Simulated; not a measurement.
**Li2H2Pd: computed properties**

Method: DFT PBE+D3(BJ), scalar-relativistic, plane waves, PAW.

Plane waves to 420 eV, a k mesh through Γ of 16×16×16 on the computed 5-atom cell and Gaussian smearing (0.10 eV); no spin polarisation.

The structure is relaxed at this level of theory with its symmetry kept. Whether it is the stable form of this composition wasn't checked.

```
Li H Pd
1.0
    -1.50702    1.50702    5.04120
     1.50702   -1.50702    5.04120
     1.50702    1.50702   -5.04120
Li H Pd
2 2 1
Direct
  0.64909 0.64909 0.00000
  0.35091 0.35091 0.00000
  0.83420 0.83420 0.00000
  0.16580 0.16580 0.00000
  0.00000 0.00000 0.00000
```

| Quantity | Value |
| --- | --- |
| Space group | I4/mmm (No. 139) |
| Volume per atom | 9.16 Å³ |
| Kohn–Sham band gap | none (metal) |
| Density of states at the Fermi level | 0.37 states/eV per cell |
| Bulk modulus | 55 GPa |
| Its pressure derivative | 4.4 |
| Bader charges (e) | Li (2 in the cell) 0.85, H (2 in the cell) -0.53, Pd (1 in the cell) -0.64 |

Cost: 9 runs of about 11 core-minutes in all, on Intel Xeon Platinum 8259CL (Skylake/Cascade Lake) (shared hosts).